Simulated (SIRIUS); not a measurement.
# Ti3Sn (P6_3/mmc) in SIRIUS: equation of state, part 2 of 4

SIRIUS 7.12.0.

## Step 3: Equation of state, PBEsol, 17.28 Å³/atom (volume scaled by 0.96)

The input, sirius.json:

```json
{
  "control": {
    "processing_unit": "cpu",
    "std_evp_solver_name": "lapack",
    "gen_evp_solver_name": "lapack",
    "verbosity": 2,
    "print_forces": false,
    "ortho_rf": true,
    "use_second_variation": true,
    "rmt_max": 3.0,
    "num_bands_to_print": 24,
    "save_wf": true
  },
  "parameters": {
    "electronic_structure_method": "full_potential_lapwlo",
    "xc_functionals": ["XC_GGA_X_PBE_SOL", "XC_GGA_C_PBE_SOL"],
    "core_relativity": "dirac",
    "valence_relativity": "iora",
    "num_fv_states": 83,
    "smearing": "fermi_dirac",
    "smearing_width": 0.0018374661,
    "pw_cutoff": 20,
    "gk_cutoff": 3.67,
    "lmax_apw": 11,
    "lmax_rho": 8,
    "lmax_pot": 8,
    "num_mag_dims": 0,
    "auto_rmt": 0,
    "ngridk": [5, 5, 6],
    "shiftk": [0, 0, 0],
    "num_dft_iter": 80,
    "energy_tol": 1e-07,
    "density_tol": 1e-05,
    "use_symmetry": true
  },
  "settings": {"tol_ne": 1e-10},
  "iterative_solver": {"type": "exact"},
  "mixer": {"type": "anderson", "beta": 0.5, "max_history": 8},
  "unit_cell": {
    "lattice_vectors": [[11.0214079846, 0.0, 0.0], [-5.5107039922, 9.5448193001, 0.0], [0.0, 0.0, 8.8664831991]],
    "atom_types": ["Sn", "Ti"],
    "atom_files": {"Sn": "Sn.json", "Ti": "Ti.json"},
    "atoms": {
      "Sn": [[0.3333333333, 0.6666666667, 0.25], [0.6666666667, 0.3333333333, 0.75]],
      "Ti": [
        [0.835748995, 0.164251005, 0.25],
        [0.32850201, 0.164251005, 0.25],
        [0.835748995, 0.67149799, 0.25],
        [0.164251005, 0.835748995, 0.75],
        [0.67149799, 0.835748995, 0.75],
        [0.164251005, 0.32850201, 0.75]
      ]
    }
  }
}
```

The input, Sn.json:

```json
{
  "name": "tin",
  "symbol": "Sn",
  "number": 50,
  "mass": 118.71,
  "rmin": 1e-06,
  "rmt": 2.54,
  "nrmt": 800,
  "rinf": 17.22,
  "core": "1s2s2p3s3p3d",
  "valence": [
    {"basis": [{"enu": 0.12, "dme": 0, "n": 0, "auto": 0}, {"enu": 0.12, "dme": 1, "n": 0, "auto": 0}]},
    {"l": 0, "n": 1, "basis": [{"enu": 0.143, "dme": 0, "n": 0, "auto": 0}]},
    {"l": 1, "n": 2, "basis": [{"enu": 0.22, "dme": 0, "n": 0, "auto": 0}]},
    {"l": 2, "n": 3, "basis": [{"enu": 0.22, "dme": 0, "n": 0, "auto": 0}]},
    {"l": 3, "n": 4, "basis": [{"enu": 0.22, "dme": 0, "n": 0, "auto": 0}]}
  ],
  "lo": [
    {"l": 0, "basis": [{"enu": 0.143, "dme": 0, "n": 0, "auto": 0}, {"enu": 0.143, "dme": 1, "n": 0, "auto": 0}]},
    {
      "l": 0,
      "basis": [{"enu": -4.5345, "dme": 0, "n": 4, "auto": 1}, {"enu": -4.5345, "dme": 1, "n": 4, "auto": 1}]
    },
    {
      "l": 0,
      "basis": [{"enu": -4.5345, "dme": 1, "n": 4, "auto": 1}, {"enu": 0.143, "dme": 0, "n": 0, "auto": 0}]
    },
    {"l": 0, "basis": [{"enu": 0.143, "dme": 0, "n": 0, "auto": 0}, {"enu": 2.623, "dme": 0, "n": 0, "auto": 0}]},
    {"l": 1, "basis": [{"enu": 0.22, "dme": 0, "n": 0, "auto": 0}, {"enu": 0.22, "dme": 1, "n": 0, "auto": 0}]},
    {
      "l": 1,
      "basis": [{"enu": -2.9243, "dme": 0, "n": 4, "auto": 1}, {"enu": -2.9243, "dme": 1, "n": 4, "auto": 1}]
    },
    {
      "l": 1,
      "basis": [{"enu": -2.9243, "dme": 1, "n": 4, "auto": 1}, {"enu": 0.22, "dme": 0, "n": 0, "auto": 0}]
    },
    {"l": 1, "basis": [{"enu": 0.22, "dme": 0, "n": 0, "auto": 0}, {"enu": 3.072, "dme": 0, "n": 0, "auto": 0}]},
    {"l": 2, "basis": [{"enu": 0.22, "dme": 0, "n": 0, "auto": 0}, {"enu": 0.22, "dme": 1, "n": 0, "auto": 0}]},
    {
      "l": 2,
      "basis": [{"enu": -0.5916, "dme": 0, "n": 4, "auto": 1}, {"enu": -0.5916, "dme": 1, "n": 4, "auto": 1}]
    },
    {
      "l": 2,
      "basis": [{"enu": -0.5916, "dme": 1, "n": 4, "auto": 1}, {"enu": 0.22, "dme": 0, "n": 0, "auto": 0}]
    },
    {"l": 2, "basis": [{"enu": 0.22, "dme": 0, "n": 0, "auto": 0}, {"enu": 3.444, "dme": 0, "n": 0, "auto": 0}]},
    {"l": 3, "basis": [{"enu": 0.22, "dme": 0, "n": 0, "auto": 0}, {"enu": 0.22, "dme": 1, "n": 0, "auto": 0}]},
    {"l": 3, "basis": [{"enu": 0.22, "dme": 0, "n": 0, "auto": 0}, {"enu": 2.917, "dme": 0, "n": 0, "auto": 0}]}
  ],
  "free_atom": [... radial grid and density of the free atom, the start of the SCF ...]
}
```

The input, Ti.json:

```json
{
  "name": "titanium",
  "symbol": "Ti",
  "number": 22,
  "mass": 47.867,
  "rmin": 1e-06,
  "rmt": 2.4,
  "nrmt": 800,
  "rinf": 17.51,
  "core": "1s2s2p",
  "valence": [
    {"basis": [{"enu": 0.12, "dme": 0, "n": 0, "auto": 0}, {"enu": 0.12, "dme": 1, "n": 0, "auto": 0}]},
    {"l": 0, "n": 1, "basis": [{"enu": 0.22, "dme": 0, "n": 0, "auto": 0}]},
    {"l": 1, "n": 2, "basis": [{"enu": 0.22, "dme": 0, "n": 0, "auto": 0}]},
    {"l": 2, "n": 3, "basis": [{"enu": 0.22, "dme": 0, "n": 0, "auto": 0}]},
    {"l": 3, "n": 4, "basis": [{"enu": 0.22, "dme": 0, "n": 0, "auto": 0}]}
  ],
  "lo": [
    {"l": 0, "basis": [{"enu": 0.22, "dme": 0, "n": 0, "auto": 0}, {"enu": 0.22, "dme": 1, "n": 0, "auto": 0}]},
    {
      "l": 0,
      "basis": [{"enu": -1.9003, "dme": 0, "n": 3, "auto": 1}, {"enu": -1.9003, "dme": 1, "n": 3, "auto": 1}]
    },
    {
      "l": 0,
      "basis": [{"enu": -1.9003, "dme": 1, "n": 3, "auto": 1}, {"enu": 0.22, "dme": 0, "n": 0, "auto": 0}]
    },
    {"l": 0, "basis": [{"enu": 0.22, "dme": 0, "n": 0, "auto": 0}, {"enu": 2.9978, "dme": 0, "n": 0, "auto": 0}]},
    {"l": 1, "basis": [{"enu": 0.22, "dme": 0, "n": 0, "auto": 0}, {"enu": 0.22, "dme": 1, "n": 0, "auto": 0}]},
    {
      "l": 1,
      "basis": [{"enu": -1.0403, "dme": 0, "n": 3, "auto": 1}, {"enu": -1.0403, "dme": 1, "n": 3, "auto": 1}]
    },
    {
      "l": 1,
      "basis": [{"enu": -1.0403, "dme": 1, "n": 3, "auto": 1}, {"enu": 0.22, "dme": 0, "n": 0, "auto": 0}]
    },
    {"l": 1, "basis": [{"enu": 0.22, "dme": 0, "n": 0, "auto": 0}, {"enu": 3.4144, "dme": 0, "n": 0, "auto": 0}]},
    {"l": 2, "basis": [{"enu": 0.22, "dme": 0, "n": 0, "auto": 0}, {"enu": 0.22, "dme": 1, "n": 0, "auto": 0}]},
    {"l": 2, "basis": [{"enu": 0.22, "dme": 1, "n": 0, "auto": 0}, {"enu": 0.22, "dme": 2, "n": 0, "auto": 0}]},
    {"l": 2, "basis": [{"enu": 0.22, "dme": 0, "n": 0, "auto": 0}, {"enu": 2.9283, "dme": 0, "n": 0, "auto": 0}]},
    {"l": 3, "basis": [{"enu": 0.22, "dme": 0, "n": 0, "auto": 0}, {"enu": 0.22, "dme": 1, "n": 0, "auto": 0}]},
    {"l": 3, "basis": [{"enu": 0.22, "dme": 0, "n": 0, "auto": 0}, {"enu": 3.2408, "dme": 0, "n": 0, "auto": 0}]}
  ],
  "free_atom": [... radial grid and density of the free atom, the start of the SCF ...]
}
```

The input, sirius_start.json:

```json
{
  "control": {
    "processing_unit": "cpu",
    "std_evp_solver_name": "lapack",
    "gen_evp_solver_name": "lapack",
    "verbosity": 1,
    "print_forces": false,
    "ortho_rf": true,
    "use_second_variation": true,
    "rmt_max": 3.0,
    "num_bands_to_print": 24,
    "save_wf": false
  },
  "parameters": {
    "electronic_structure_method": "full_potential_lapwlo",
    "xc_functionals": ["XC_LDA_X", "XC_LDA_C_PW"],
    "core_relativity": "dirac",
    "valence_relativity": "iora",
    "num_fv_states": 83,
    "smearing": "fermi_dirac",
    "smearing_width": 0.0055123983,
    "pw_cutoff": 20,
    "gk_cutoff": 2.93,
    "lmax_apw": 11,
    "lmax_rho": 8,
    "lmax_pot": 8,
    "num_mag_dims": 0,
    "auto_rmt": 0,
    "ngridk": [2, 2, 2],
    "shiftk": [0, 0, 0],
    "num_dft_iter": 30,
    "energy_tol": 0.01,
    "density_tol": 0.05,
    "use_symmetry": true
  },
  "settings": {"tol_ne": 1e-10},
  "iterative_solver": {"type": "exact"},
  "mixer": {"type": "anderson", "beta": 0.5, "max_history": 8},
  "unit_cell": {
    "lattice_vectors": [[11.0214079846, 0.0, 0.0], [-5.5107039922, 9.5448193001, 0.0], [0.0, 0.0, 8.8664831991]],
    "atom_types": ["Sn", "Ti"],
    "atom_files": {"Sn": "Sn.json", "Ti": "Ti.json"},
    "atoms": {
      "Sn": [[0.3333333333, 0.6666666667, 0.25], [0.6666666667, 0.3333333333, 0.75]],
      "Ti": [
        [0.835748995, 0.164251005, 0.25],
        [0.32850201, 0.164251005, 0.25],
        [0.835748995, 0.67149799, 0.25],
        [0.164251005, 0.835748995, 0.75],
        [0.67149799, 0.835748995, 0.75],
        [0.164251005, 0.32850201, 0.75]
      ]
    }
  }
}
```

Potentials or basis: all-electron FP-LAPW, apw+lo standard.

Run with:

```console
> OMP_NUM_THREADS=2 sirius.scf --input=sirius_start.json --output=start.json
> OMP_NUM_THREADS=2 sirius.scf --input=sirius.json --output=output.json --task=1
```

Log:

```text
[info] SIRIUS version : 7.12.0
[info] number of MPI ranks           : 1
[info] MPI grid                      : 1 1
[info] maximum number of OMP threads : 2
[fft] FFT context for density and potential
[fft] =====================================
[fft]   plane wave cutoff                     : 20
[fft]   grid size                             : 75 75 60   total : 337500
[fft]   grid limits                           : -37 37   -37 37   -29 30
[fft]   number of G-vectors within the cutoff : 125895
[fft]   number of G-shells                    : 5941
[fft] FFT context for coarse grid
[fft] =====================================
[fft]   plane wave cutoff                     : 7.34
[fft]   grid size                             : 30 30 24   total : 21600
[fft]   grid limits                           : -14 15   -14 15   -11 12
[fft]   number of G-vectors within the cutoff : 6255
[fft]   number of G-shells                    : 361
[unit cell] lattice vectors
[unit cell]   a1 :      11.0214079846      0.0000000000      0.0000000000
[unit cell]   a2 :      -5.5107039922      9.5448193001      0.0000000000
[unit cell]   a3 :       0.0000000000      0.0000000000      8.8664831991
[unit cell] reciprocal lattice vectors
[unit cell]   b1 :       0.5700891679      0.3291411346     -0.0000000000
[unit cell]   b2 :       0.0000000000      0.6582822691      0.0000000000
[unit cell]   b3 :       0.0000000000     -0.0000000000      0.7086445850
[unit cell] unit cell volume :       932.73051549 [a.u.^3]
[unit cell] 1/sqrt(omega)    :         0.03274326
[unit cell] MT volume        :       484.71896108 (51.97%)
[unit cell] IT volume        :       448.01155441 (48.03%)
[unit cell] number of atom types : 2
[unit cell] type id : 0 symbol : Sn mt_radius :   2.540000 num_atoms : 2
[unit cell] type id : 1 symbol : Ti mt_radius :   2.400000 num_atoms : 6
[... 398 lines left out ...]
[diagonalize] ik:   17   -4.414430   -4.414430   -2.791147   -2.791147   -2.791147   -2.791147   -2.790659   -2.790659   -1.760403   -1.760403   -1.759353   -1.759353   -1.758743   -1.758743   -0.902110   -0.902110   -0.899701   -0.899701   -0.897932   -0.897932   -0.892653   -0.892653   -0.890992   -0.890992
[diagonalize] ik:   18   -4.414430   -4.414430   -2.791147   -2.791147   -2.791147   -2.791147   -2.790659   -2.790659   -1.760506   -1.760506   -1.759249   -1.759249   -1.758743   -1.758743   -0.901711   -0.901711   -0.900526   -0.900526   -0.898389   -0.898389   -0.892281   -0.892281   -0.891275   -0.891275
[diagonalize] ik:   19   -4.414430   -4.414430   -2.791147   -2.791147   -2.791147   -2.791147   -2.790659   -2.790659   -1.760167   -1.760167   -1.759589   -1.759589   -1.758743   -1.758743   -0.901620   -0.901620   -0.899684   -0.899684   -0.897364   -0.897364   -0.893046   -0.893046   -0.890322   -0.890322
[generate_core_charge_density] atom class : 0
[generate_core_charge_density]   n,l,k : 1 0 1  energy :       -1064.54082667
[generate_core_charge_density]   n,l,k : 2 0 1  energy :        -160.25575809
[generate_core_charge_density]   n,l,k : 2 1 1  energy :        -149.68284464
[generate_core_charge_density]   n,l,k : 2 1 2  energy :        -141.21292265
[generate_core_charge_density]   n,l,k : 3 0 1  energy :         -30.51751366
[generate_core_charge_density]   n,l,k : 3 1 1  energy :         -26.22200677
[generate_core_charge_density]   n,l,k : 3 1 2  energy :         -24.67530673
[generate_core_charge_density]   n,l,k : 3 2 2  energy :         -17.07704409
[generate_core_charge_density]   n,l,k : 3 2 3  energy :         -16.75761043
[generate_core_charge_density] atom class : 1
[generate_core_charge_density]   n,l,k : 1 0 1  energy :        -178.15585548
[... 34 lines left out ...]
[find] valence_eval_sum               :    -105.72919432
[find] core_eval_sum                  :  -10324.67372988
[find] kinetic energy                 :   18166.71255014
[find] enuc                           :  -21141.11442742
[find] <rho|V^{XC}>                   :    -751.37664461
[find] <rho|E^{XC}>                   :    -572.76149000
[find] <mag|B^{XC}>                   :       0.00000000
[find] <rho|V^{H}>                    :  -27845.73882972
[find] smearing (-TS)                 :      -0.00276919
[find] SCF correction                 :       0.00004972
[find] Total energy                   :  -17470.03273243 (Ha),  -34940.06546485 (Ry)
[find] Free energy (E-TS)             :  -17470.03550161 (Ha),  -34940.07100323 (Ry)
[find] band gap (eV)                  :       0.00000000
[find] Efermi                         :       0.32206822
[find] iteration : 8, RMS (target) : 2.9447e-06 (1.0000e-05) , energy difference (target) : 3.0821e-08 (1.0000e-07)
[find] converged after 9 SCF iterations!
[find] Charges and magnetic moments
[find] --------------------------------------------------------------------------------
[find] atom      charge    core leakage
[find] --------------------------------------------------------------------------------
[find]    0   48.299661    8.250902e-11
[find]    1   48.299661    8.250902e-11
[find]    2   20.400715    6.065473e-10
[find]    3   20.400715    6.065473e-10
[find]    4   20.400715    6.065473e-10
[find]    5   20.400715    6.065473e-10
[find]    6   20.400715    6.065473e-10
[find]    7   20.400715    6.065473e-10
[find] total core leakage    : 3.80430188e-09
[find] interstitial charge   : 12.996377
[find] total charge          : 231.999992
[find] Energy
[find] --------------------------------------------------------------------------------
[find] valence_eval_sum               :    -105.72919432
[find] core_eval_sum                  :  -10324.67372988
[find] kinetic energy                 :   18166.71255014
[find] enuc                           :  -21141.11442742
[find] <rho|V^{XC}>                   :    -751.37664461
[find] <rho|E^{XC}>                   :    -572.76149000
[find] <mag|B^{XC}>                   :       0.00000000
[find] <rho|V^{H}>                    :  -27845.73882972
[find] smearing (-TS)                 :      -0.00276919
[find] SCF correction                 :       0.00004972
[find] Total energy                   :  -17470.03273243 (Ha),  -34940.06546485 (Ry)
[find] Free energy (E-TS)             :  -17470.03550161 (Ha),  -34940.07100323 (Ry)
[find] band gap (eV)                  :       0.00000000
[find] Efermi                         :       0.32206822
```

Wall time 7.5 min (2 threads of Arm Neoverse V1, shared host); peak memory 1.3 GiB.

What came out:

| Item | Value |
| --- | --- |
| Free energy | -475383.8838 eV |
| Band gap on the k mesh | none (metal or under the smearing width) |
| All electrons inside the program's atomic spheres | Sn 48.30; Ti 20.40 (radii Sn 2.54, Ti 2.4 bohr) |

(Part 2 of 4 ends here.)
